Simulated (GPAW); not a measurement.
# Zr (P6_3/mmc) in GPAW: a series of runs

One crystal, Zr, is run at these levels: revPBE+D4, RPBE, revPBE, PBE+D3(BJ), PBE+D3; tasks: relaxation of cell and atoms.

Program: GPAW 26.7.0. These are calculated values, not measurements. Logs are shortened: lines on timing, memory, paths and dates and some standing lists are left out, and cuts for length are marked. The log counts tension as positive stress, the text compression.

### 1 Starting point

The structure is hexagonal, space group P6_3/mmc (No. 194). The conventional cell has a = 3.232 Å, b = 3.232 Å, c = 5.147 Å, α = 90.00°, β = 90.00°, γ = 120.00°. Around Zr (site symmetry -6m2) lie 12 Zr at 3.18 to 3.23 Å.

### 2 Relaxation of cell and atoms, revPBE+D4

Input file run.py:

```python
from ase.calculators.mixing import SumCalculator
from ase.filters import FrechetCellFilter
from ase.io import read, write
from ase.optimize import BFGS
from dftd4.ase import DFTD4
from gpaw import GPAW, PW

atoms = read('POSCAR')

calc = GPAW(mode=PW(600),
            xc='revPBE',
            kpts={'size': (7, 7, 4), 'gamma': True},
            occupations={'name': 'fermi-dirac', 'width': 0.05},
            nbands=24,
            convergence={'density': 1e-05, 'energy': 1e-05},
            maxiter=150,
            txt='gpaw.txt')
atoms.calc = SumCalculator([calc, DFTD4(method='revpbe')])
opt = BFGS(FrechetCellFilter(atoms), trajectory='relax.traj', logfile='-')
done = opt.run(fmax=0.02, steps=60)
calc.write('gs.gpw')
write('result.traj', atoms)
print('Converged:', done)
print('Cell:', atoms.cell.cellpar().round(4))
print('Volume:', round(atoms.get_volume(), 4))
print(atoms.get_scaled_positions().round(5))
```

Input file POSCAR:

```
Zr
1.0
    3.2320000000      0.0000000000      0.0000000000
   -1.6160000000      2.7989941050      0.0000000000
    0.0000000000      0.0000000000      5.1470000000
Zr
2
Direct
    0.6666666667      0.3333333333      0.7500000000
    0.3333333333      0.6666666667      0.2500000000
```

Potentials or basis: the program's PAW data sets (release 1.2.1) made for this functional, pw.

The run is started by

```
OMP_NUM_THREADS=1 python run.py
```

gpaw.txt:

```text
__  _  _
 | _ |_)|_||  |
 |__||  | ||/\| - 26.7.0

Input parameters:
  mode=PW(ecut=600.0),
  convergence={'density': 1e-05, 'energy': 1e-05},
  kpts=MonkhorstPack(size=(7, 7, 4), gamma=True),
  maxiter=150,
  nbands=24,
  occupations=Occupations(name='fermi-dirac', width=0.05),
  xc=XC(name='revPBE')

Diagonalizing LCAO Hamiltonian
Converting LCAO to pw mode

           Zr

        Zr

Atoms  # Å, Bohr magnetons
|   | symbol |         x |        y |        z |    initial magnetic moments |
|---|--------|-----------|----------|----------|-----------------------------|
| 0 |     Zr |  1.616000 | 0.932998 | 3.860250 | ( 0.0000,  0.0000,  0.0000) |
| 1 |     Zr | -0.000000 | 1.865996 | 1.286750 | ( 0.0000,  0.0000,  0.0000) |

Unit cell  # Å
| periodic |         x |        y |        z |  lengths |     angles |
|----------|-----------|----------|----------|----------|------------|
|      yes |  3.232000 | 0.000000 | 0.000000 | 3.232000 |  90.000000 |
|      yes | -1.616000 | 2.798994 | 0.000000 | 3.232000 |  90.000000 |
|      yes |  0.000000 | 0.000000 | 5.147000 | 5.147000 | 120.000000 |

Number of symmetries: 12
Symmetry operations  # r_c * U_cc + t_c -> r_c
|    | kind |            matrix            |
|----|------|------------------------------|
|  0 |  σ   |  1, 1, 0,  0,-1, 0,  0, 0, 1 |
|  1 |  S6  |  1, 1, 0, -1, 0, 0,  0, 0,-1 |
|  2 |  E   |  1, 0, 0,  0, 1, 0,  0, 0, 1 |
|  3 |  C2  |  1, 0, 0, -1,-1, 0,  0, 0,-1 |
|  4 |  C2  |  0, 1, 0,  1, 0, 0,  0, 0,-1 |
|  5 |  C3  |  0, 1, 0, -1,-1, 0,  0, 0, 1 |
|  6 |  S6  |  0,-1, 0,  1, 1, 0,  0, 0,-1 |
|  7 |  σ   |  0,-1, 0, -1, 0, 0,  0, 0, 1 |
|  8 |  σ   | -1, 0, 0,  1, 1, 0,  0, 0, 1 |
|  9 |  i   | -1, 0, 0,  0,-1, 0,  0, 0,-1 |
| 10 |  C3  | -1,-1, 0,  1, 0, 0,  0, 0, 1 |
| 11 |  C2  | -1,-1, 0,  0, 1, 0,  0, 0,-1 |

BZ-sampling:
  Number of BZ points: 196
  Number of IBZ points: 28

  Monkhorst-Pack size: [7, 7, 4]
  Monkhorst-Pack shift: [0.0, 0.0, 0.125]

K-points  # in reciprocal-cell coordinates
|     |                                coordinates |     weight |
|-----|--------------------------------------------|------------|
|   0 | (  0.00000000,   0.00000000,   0.00000000) | 0.00510204 |
|   1 | (  0.00000000,   0.00000000,   0.25000000) | 0.01020408 |
|   2 | (  0.00000000,   0.00000000,   0.50000000) | 0.00510204 |
|   3 | (  0.14285714,   0.00000000,  -0.25000000) | 0.03061224 |
|   4 | (  0.14285714,   0.00000000,   0.00000000) | 0.03061224 |
|   5 | (  0.14285714,   0.00000000,   0.25000000) | 0.03061224 |
|   6 | (  0.14285714,   0.00000000,   0.50000000) | 0.03061224 |
|   7 | (  0.28571429,  -0.14285714,   0.00000000) | 0.03061224 |
|   8 | (  0.28571429,  -0.14285714,   0.25000000) | 0.06122449 |
|   9 | (  0.28571429,  -0.14285714,   0.50000000) | 0.03061224 |
| ... |                                            |            |
|  27 | (  0.42857143,   0.42857143,   0.50000000) | 0.03061224 |

Plane wave coefficients: 1575
Cutoff: 600.0 eV

Spin-components: 1 (collinear spins)
Bands:           24
Projectors:      12
Spin-degeneracy: 2
Datatype:        complex128

Parallelization:
  kpt:    1
  domain: 1
  band:   1

Density:
  Valence electrons: 24.0
  Components: 1
  Grid points: [20 20 30]
  Charge: 0.0  # |e|

Potential:
  Grid points: [20 20 30]

species:
  Zr:
    name:    Zirconium
    Z:       40.0
    valence: 12
    core:    28
    charge:  0.0  # [|e|]
    compensation charges:
      type: gauss
      rc: 0.40  # [Å]
      lmax: 2
    cutoffs:
      filter: 2.39  # [Å]
      core: 1.59  # [Å]
    projectors
    | kind |    occ | energy [eV] | rcut [Å] |
    |------|--------|-------------|----------|
    |   4s |  2.000 |     -54.468 |    1.323 |
    |   5s |  2.000 |      -4.393 |    1.323 |
    |   4p |  6.000 |     -32.460 |    1.334 |
    |   5p |  0.000 |      -1.451 |    1.334 |
    |   4d |  2.000 |      -3.567 |    1.244 |
    |    d |        |      23.644 |    1.244 |

    Using partial waves for Zr as LCAO basis

Reference energy: -195797.515560  # eV

eigensolver:
  PPCG
  Converge bands: occupied
  niter=2

density mixing:
  MSR1-Mixer
  Pratt-step length: 0.05
  Maximum mixing coefficient: 0.75
  Old densities: 10
  SVD Regularization: 0.005
  Good broyden scale: 1.0
  Trust region scale: 1.0
  Backstep threshold: 4.0
  History deletion threshold: 6.0
  Fourier metric: weight=20.0, sigma=0.015

occupation numbers:
  Fermi-Dirac:
    width: 0.0500  # eV

poisson solver:
  ecut: 4800.0  # eV

xc functional:
  name: revPBE with 2 nearest neighbor stencil

convergence criteria:
- Maximum integral of absolute [dens]ity change: 1e-05 electrons / valence electron
- Maximum [total energy] change in last 3 cyles: 1e-05 eV / valence electron
- Maximum integral of absolute [eigenst]ate change: 4e-08 eV^2 / valence electron
maximum number of iterations: 150

SCF iterations
|iter     | |      energy | eigst |  dens |
|---------|-|-------------|-------|-------|
|iter:   1| |  -14.421159 | +0.23 |       |
|iter:   2| |  -14.380558 | -1.49 | -1.29 |
|iter:   3| |  -14.156103 | -1.42 | -1.32 |
|iter:   4| |  -14.158221 | -2.54 | -1.91 |
|iter:   5| |  -14.159674 | -3.87 | -2.36 |
|iter:   6| |  -14.159689 | -5.20 | -3.52 |
|iter:   7| |  -14.159692c| -6.56 | -4.09 |
|iter:   8| |  -14.159693c| -7.69c| -4.83 |
|iter:   9| |  -14.159693c| -8.79c| -5.75c|

Converged in 9 steps
Energy contributions relative to reference atoms: (reference = -195797.515560)

Energy contributions:
  Kinetic:           7.419618
  Coulomb:          -8.445886
  Zero:              0.684596
  External:          0.000000
  Xc:              -13.807416
  Entropy:          -0.021209
  Spinorbit:         0.000000
  ----------------------------
  Free energy:     -14.170297
  Extrapolated:    -14.159693

dipole moment: (0.000000, 0.000001, 0.000001)  # |e|*Ang

Fermi level: 9.534
Eigenvalues  # (at kpt = [0.000, 0.000, 0.000])
| band index |      eig [eV] | occ [0-2] |
|------------|---------------|-----------|
|          0 |       -39.381 |     2.000 |
|        ... |               |           |
|          2 |       -17.921 |     2.000 |
|          3 |       -17.056 |     2.000 |
|          4 |       -17.056 |     2.000 |
|          5 |       -16.920 |     2.000 |
|          6 |       -16.915 |     2.000 |
|          7 |       -16.915 |     2.000 |
[... 8 lines left out ...]
|         16 |        11.608 |     0.000 |
|         17 |        11.608 |     0.000 |
|        ... |               |           |
|         23 |        26.327 |     0.000 |

No gap
No difference between direct/indirect transitions

Stress tensor  # eV/Ang^3
|         x |         y |         z |
|-----------|-----------|-----------|
| -0.011989 |  0.000000 |  0.000000 |
|  0.000000 | -0.011989 |  0.000000 |
|  0.000000 |  0.000000 | -0.011283 |

Forces  # eV/Ang
|        x |        y |        z |
|----------|----------|----------|
|  0.00000 | -0.00000 | -0.00000 |  # Zr   0
| -0.00000 |  0.00000 |  0.00000 |  # Zr   1

Interpolating wave functions to new cell

           Zr

        Zr

Atoms  # Å, Bohr magnetons
|   | symbol |         x |        y |        z |    initial magnetic moments |
|---|--------|-----------|----------|----------|-----------------------------|
| 0 |     Zr |  1.615941 | 0.932964 | 3.859636 | ( 0.0000,  0.0000,  0.0000) |
| 1 |     Zr | -0.000000 | 1.865928 | 1.286545 | ( 0.0000,  0.0000,  0.0000) |

Unit cell  # Å
| periodic |         x |         y |         z |  lengths |     angles |
|----------|-----------|-----------|-----------|----------|------------|
|      yes |  3.231883 | -0.000000 |  0.000000 | 3.231883 |  90.000000 |
|      yes | -1.615941 |  2.798893 | -0.000000 | 3.231883 |  90.000000 |
|      yes |  0.000000 | -0.000000 |  5.146181 | 5.146181 | 120.000000 |

Number of symmetries: 12
Symmetry operations  # r_c * U_cc + t_c -> r_c
|    | kind |            matrix            |
|----|------|------------------------------|
|  0 |  σ   |  1, 1, 0,  0,-1, 0,  0, 0, 1 |
|  1 |  S6  |  1, 1, 0, -1, 0, 0,  0, 0,-1 |
|  2 |  E   |  1, 0, 0,  0, 1, 0,  0, 0, 1 |
|  3 |  C2  |  1, 0, 0, -1,-1, 0,  0, 0,-1 |
|  4 |  C2  |  0, 1, 0,  1, 0, 0,  0, 0,-1 |
|  5 |  C3  |  0, 1, 0, -1,-1, 0,  0, 0, 1 |
|  6 |  S6  |  0,-1, 0,  1, 1, 0,  0, 0,-1 |
|  7 |  σ   |  0,-1, 0, -1, 0, 0,  0, 0, 1 |
|  8 |  σ   | -1, 0, 0,  1, 1, 0,  0, 0, 1 |
|  9 |  i   | -1, 0, 0,  0,-1, 0,  0, 0,-1 |
| 10 |  C3  | -1,-1, 0,  1, 0, 0,  0, 0, 1 |
| 11 |  C2  | -1,-1, 0,  0, 1, 0,  0, 0,-1 |

BZ-sampling:
  Number of BZ points: 196
  Number of IBZ points: 28

  Monkhorst-Pack size: [7, 7, 4]
  Monkhorst-Pack shift: [0.0, 0.0, 0.125]

K-points  # in reciprocal-cell coordinates
|     |                                coordinates |     weight |
|-----|--------------------------------------------|------------|
|   0 | (  0.00000000,   0.00000000,   0.00000000) | 0.00510204 |
|   1 | (  0.00000000,   0.00000000,   0.25000000) | 0.01020408 |
|   2 | (  0.00000000,   0.00000000,   0.50000000) | 0.00510204 |
|   3 | (  0.14285714,   0.00000000,  -0.25000000) | 0.03061224 |
|   4 | (  0.14285714,   0.00000000,   0.00000000) | 0.03061224 |
|   5 | (  0.14285714,   0.00000000,   0.25000000) | 0.03061224 |
|   6 | (  0.14285714,   0.00000000,   0.50000000) | 0.03061224 |
|   7 | (  0.28571429,  -0.14285714,   0.00000000) | 0.03061224 |
|   8 | (  0.28571429,  -0.14285714,   0.25000000) | 0.06122449 |
|   9 | (  0.28571429,  -0.14285714,   0.50000000) | 0.03061224 |
| ... |                                            |            |
|  27 | (  0.42857143,   0.42857143,   0.50000000) | 0.03061224 |

Plane wave coefficients: 1575
Cutoff: 600.0 eV

Spin-components: 1 (collinear spins)
Bands:           24
Projectors:      12
Spin-degeneracy: 2
Datatype:        complex128

Parallelization:
  kpt:    1
  domain: 1
  band:   1

Density:
  Valence electrons: 24.0
  Components: 1
  Grid points: [20 20 30]
  Charge: 0.0  # |e|

Potential:
  Grid points: [20 20 30]

species:
  Zr:
    name:    Zirconium
    Z:       40.0
    valence: 12
    core:    28
    charge:  0.0  # [|e|]
    compensation charges:
      type: gauss
      rc: 0.40  # [Å]
      lmax: 2
    cutoffs:
      filter: 2.39  # [Å]
      core: 1.59  # [Å]
    projectors
    | kind |    occ | energy [eV] | rcut [Å] |
    |------|--------|-------------|----------|
    |   4s |  2.000 |     -54.468 |    1.323 |
    |   5s |  2.000 |      -4.393 |    1.323 |
    |   4p |  6.000 |     -32.460 |    1.334 |
    |   5p |  0.000 |      -1.451 |    1.334 |
    |   4d |  2.000 |      -3.567 |    1.244 |
    |    d |        |      23.644 |    1.244 |

    Using partial waves for Zr as LCAO basis

Reference energy: -195797.515560  # eV

eigensolver:
  PPCG
  Converge bands: occupied
  niter=2

density mixing:
  MSR1-Mixer
  Pratt-step length: 0.05
  Maximum mixing coefficient: 0.75
  Old densities: 10
  SVD Regularization: 0.005
  Good broyden scale: 1.0
  Trust region scale: 1.0
  Backstep threshold: 4.0
  History deletion threshold: 6.0
  Fourier metric: weight=20.0, sigma=0.015

occupation numbers:
  Fermi-Dirac:
    width: 0.0500  # eV

poisson solver:
  ecut: 4800.0  # eV

xc functional:
  name: revPBE with 2 nearest neighbor stencil

convergence criteria:
- Maximum integral of absolute [dens]ity change: 1e-05 electrons / valence electron
- Maximum [total energy] change in last 3 cyles: 1e-05 eV / valence electron
- Maximum integral of absolute [eigenst]ate change: 4e-08 eV^2 / valence electron
maximum number of iterations: 150

SCF iterations
|iter     | |      energy | eigst |  dens |
|---------|-|-------------|-------|-------|
|iter:   1| |  -14.159562 | -4.62 |       |
|iter:   2| |  -14.159562 | -6.30 | -3.86 |
|iter:   3| |  -14.159562c| -6.55 | -3.90 |
|iter:   4| |  -14.159562c| -8.00c| -4.71 |
|iter:   5| |  -14.159563c| -8.45c| -5.00 |
|iter:   6| |  -14.159563c| -9.69c| -5.91c|

Converged in 6 steps
Energy contributions relative to reference atoms: (reference = -195797.515560)

Energy contributions:
  Kinetic:           7.440409
  Coulomb:          -8.460935
  Zero:              0.684689
  External:          0.000000
  Xc:              -13.813124
  Entropy:          -0.021204
  Spinorbit:         0.000000
  ----------------------------
  Free energy:     -14.170164
  Extrapolated:    -14.159563

dipole moment: (0.000000, 0.000001, 0.000001)  # |e|*Ang

Fermi level: 9.537
Eigenvalues  # (at kpt = [0.000, 0.000, 0.000])
| band index |      eig [eV] | occ [0-2] |
|------------|---------------|-----------|
|          0 |       -39.377 |     2.000 |
|        ... |               |           |
|          2 |       -17.919 |     2.000 |
|          3 |       -17.052 |     2.000 |
|          4 |       -17.052 |     2.000 |
|          5 |       -16.917 |     2.000 |
|          6 |       -16.912 |     2.000 |
|          7 |       -16.912 |     2.000 |
[... 8 lines left out ...]
|         16 |        11.611 |     0.000 |
|         17 |        11.611 |     0.000 |
|        ... |               |           |
|         23 |        26.332 |     0.000 |

No gap
No difference between direct/indirect transitions

Stress tensor  # eV/Ang^3
|         x |         y |         z |
|-----------|-----------|-----------|
| -0.012108 | -0.000000 |  0.000000 |
| -0.000000 | -0.012108 | -0.000000 |
|  0.000000 | -0.000000 | -0.011463 |

Forces  # eV/Ang
|        x |        y |        z |
|----------|----------|----------|
|  0.00000 | -0.00000 | -0.00000 |  # Zr   0
| -0.00000 |  0.00000 |  0.00000 |  # Zr   1

# Writing to gs.gpw (mode='')
```

Run time: 16 s. Hardware: 1 thread of Intel Xeon Platinum 8559C (Emerald Rapids), shared host; peak memory 0.19 GiB.

Results:

```yaml
Free_energy: -14.7278 eV
Relaxed_volume: 23.28 Å³/atom
Relaxed_cell: a = 3.232 Å, b = 3.232 Å, c = 5.146 Å, α = 90.00°, β = 90.00°, γ = 120.00°
Space_group_after_relaxing_to_0.05_Å: P6_3/mmc (No. 194)
Energy_gained_by_relaxing: 0.0 meV/atom
Ionic_steps: 2
Pressure_after_relaxing: -0.1 GPa
Band_gap_on_the_k_mesh: none (metal or under the smearing width)
Dispersion_energy_per_atom: -0.279 eV
```

Stress tensor (GPa, compression positive):
```
-0.02  0.00  0.00
 0.00 -0.02  0.00
 0.00  0.00 -0.13
```

Final structure:
```
Zr
1.0
     3.23188    0.00000    0.00000
    -1.61594    2.79889    0.00000
     0.00000    0.00000    5.14618
Zr
2
Direct
  0.66667 0.33333 0.75000
  0.33333 0.66667 0.25000
```

Levels at points of the mesh, in eV from the Fermi level:
```csv
k point,band 10,band 11,band 12,band 13,band 14,band 15
"(0.00, 0.00, 0.00)",-3.09,0.80,0.80,0.95,1.08,1.49
"(0.00, 0.00, 0.50)",-4.01,-0.02,-0.02,0.70,0.70,0.70
```

Caveat: the real-space grid changes only in steps as the cell moves; pairwise dispersion overbinds metals, which lowers pressure and volume.

### 3 Relaxation of cell and atoms, RPBE

Input file run.py:

```python
from ase.filters import FrechetCellFilter
from ase.io import read, write
from ase.optimize import FIRE
from gpaw import GPAW, PW

atoms = read('Zr.xyz')

calc = GPAW(mode=PW(600),
            xc='RPBE',
            kpts={'size': (7, 7, 4), 'gamma': True},
            occupations={'name': 'fermi-dirac', 'width': 0.05},
            nbands=24,
            convergence={'density': 1e-06, 'energy': 1e-06, 'eigenstates': 1e-10},
            maxiter=150,
            txt='gpaw.txt')
atoms.calc = calc
opt = FIRE(FrechetCellFilter(atoms), trajectory='relax.traj', logfile='-')
done = opt.run(fmax=0.02, steps=100)
calc.write('gs.gpw')
write('result.traj', atoms)
print('Converged:', done)
print('Cell:', atoms.cell.cellpar().round(4))
print('Volume:', round(atoms.get_volume(), 4))
print(atoms.get_scaled_positions().round(5))
```

Input file Zr.xyz:

```xyz
2
Lattice="3.2320000000 0.0000000000 0.0000000000 -1.6160000000 2.7989941050 0.0000000000 0.0000000000 0.0000000000 5.1470000000" Properties=species:S:1:pos:R:3 pbc="T T T"
Zr     1.6160000002      0.9329980349      3.8602500000
Zr    -0.0000000002      1.8659960701      1.2867500000
```

Potentials or basis: the program's PAW data sets (release 1.2.1) made for this functional, pw.

The run is started by

```
OMP_NUM_THREADS=1 python run.py
```

Run time: 37 s. Hardware: 1 thread of Intel Xeon Platinum 8559C (Emerald Rapids), shared host; peak memory 0.21 GiB.

It converged, with:

```yaml
Free_energy: -14.0322 eV
Relaxed_volume: 23.93 Å³/atom
Relaxed_cell: a = 3.262 Å, b = 3.262 Å, c = 5.193 Å, α = 90.00°, β = 90.00°, γ = 120.00°
Space_group_after_relaxing_to_0.05_Å: P6_3/mmc (No. 194)
Energy_gained_by_relaxing: 5.3 meV/atom
Ionic_steps: 4
Pressure_after_relaxing: 0.0 GPa
Band_gap_on_the_k_mesh: none (metal or under the smearing width)
```

The path:
```csv
step,energy change (eV),largest force (eV/Å),pressure (GPa),volume (Å³)
1,0.0000,0.0000,2.52,46.56
2,-0.0038,0.0000,1.99,46.82
3,-0.0084,0.0000,1.06,47.28
4,-0.0106,0.0000,-0.05,47.86
```

Final structure:
```xyz
2
Lattice="3.2622 0.0000 0.0000 -1.6311 2.8252 0.0000 0.0000 0.0000 5.1930" Properties=species:S:1:pos:R:3 pbc="T T T"
Zr    1.6311    0.9417    3.8948
Zr    0.0000    1.8834    1.2983
```

Levels at points of the mesh, in eV from the Fermi level:
| k point | band 9 | band 10 | band 11 | band 12 | band 13 | band 14 | band 15 | band 16 |
| --- | --- | --- | --- | --- | --- | --- | --- | --- |
| (0.00, 0.00, 0.00) | -5.67 | -3.01 | 0.79 | 0.79 | 0.94 | 0.97 | 1.46 | 1.46 |
| (0.00, 0.00, 0.50) | -4.00 | -4.00 | -0.02 | -0.02 | 0.70 | 0.70 | 0.70 | 0.70 |

Caveat: the real-space grid changes only in steps as the cell moves.

### 4 Relaxation of cell and atoms, revPBE

run.py, as its differences from that of step 3:

```diff
@@ -2,9 +2,9 @@
 from ase.io import read, write
-from ase.optimize import FIRE
+from ase.optimize import BFGS
 from gpaw import GPAW, PW
 
-atoms = read('Zr.xyz')
+atoms = read('POSCAR')
 
 calc = GPAW(mode=PW(600),
-            xc='RPBE',
+            xc='revPBE',
             kpts={'size': (7, 7, 4), 'gamma': True},
@@ -16,4 +16,4 @@
 atoms.calc = calc
-opt = FIRE(FrechetCellFilter(atoms), trajectory='relax.traj', logfile='-')
-done = opt.run(fmax=0.02, steps=100)
+opt = BFGS(FrechetCellFilter(atoms), trajectory='relax.traj', logfile='-')
+done = opt.run(fmax=0.01, steps=60)
 calc.write('gs.gpw')
```

POSCAR is that of step 2.

The run is started by

```
OMP_NUM_THREADS=1 python run.py
```

Run time: 27 s. Hardware: 1 thread of Intel Xeon Platinum 8559C (Emerald Rapids), shared host; peak memory 0.19 GiB.

It converged, with:

| Quantity | Value |
| --- | --- |
| Free energy | -14.1765 eV |
| Relaxed volume | 23.75 Å³/atom |
| Relaxed cell | a = 3.254 Å, b = 3.254 Å, c = 5.180 Å, α = 90.00°, β = 90.00°, γ = 120.00° |
| Space group after relaxing (to 0.05 Å) | P6_3/mmc (No. 194) |
| Energy gained by relaxing | 3.0 meV/atom |
| Ionic steps | 3 |
| Pressure after relaxing | 0.0 GPa |
| Band gap on the k mesh | none (metal or under the smearing width) |

The path:
| step | energy change (eV) | largest force (eV/Å) | pressure (GPa) | volume (Å³) |
| --- | --- | --- | --- | --- |
| 1 | 0.0000 | 0.0000 | 1.88 | 46.56 |
| 2 | -0.0029 | 0.0000 | 1.32 | 46.84 |
| 3 | -0.0061 | 0.0000 | 0.02 | 47.50 |

Final structure:
```cif
data_structure
_symmetry_space_group_name_H-M 'P 1'
_symmetry_Int_Tables_number 1
_cell_length_a 3.2541
_cell_length_b 3.2541
_cell_length_c 5.1797
_cell_angle_alpha 90.000
_cell_angle_beta 90.000
_cell_angle_gamma 120.000
_cell_volume 47.50
loop_
_atom_site_label
_atom_site_type_symbol
_atom_site_fract_x
_atom_site_fract_y
_atom_site_fract_z
_atom_site_occupancy
Zr1 Zr 0.66667 0.33333 0.75000 1
Zr2 Zr 0.33333 0.66667 0.25000 1
```

Levels at points of the mesh, in eV from the Fermi level:
```
           k point  band 8  band 9  band 10  band 11  band 12  band 13  band 14  band 15  band 16  band 17
(0.00, 0.00, 0.00)  -26.52   -5.68    -3.03     0.79     0.79     0.94     1.01     1.47     1.47     2.03
(0.00, 0.00, 0.50)  -26.59   -4.00    -4.00    -0.02    -0.02     0.70     0.70     0.70     0.70     3.79
```

Caveat: the real-space grid changes only in steps as the cell moves.

[end of part 1 of 2]
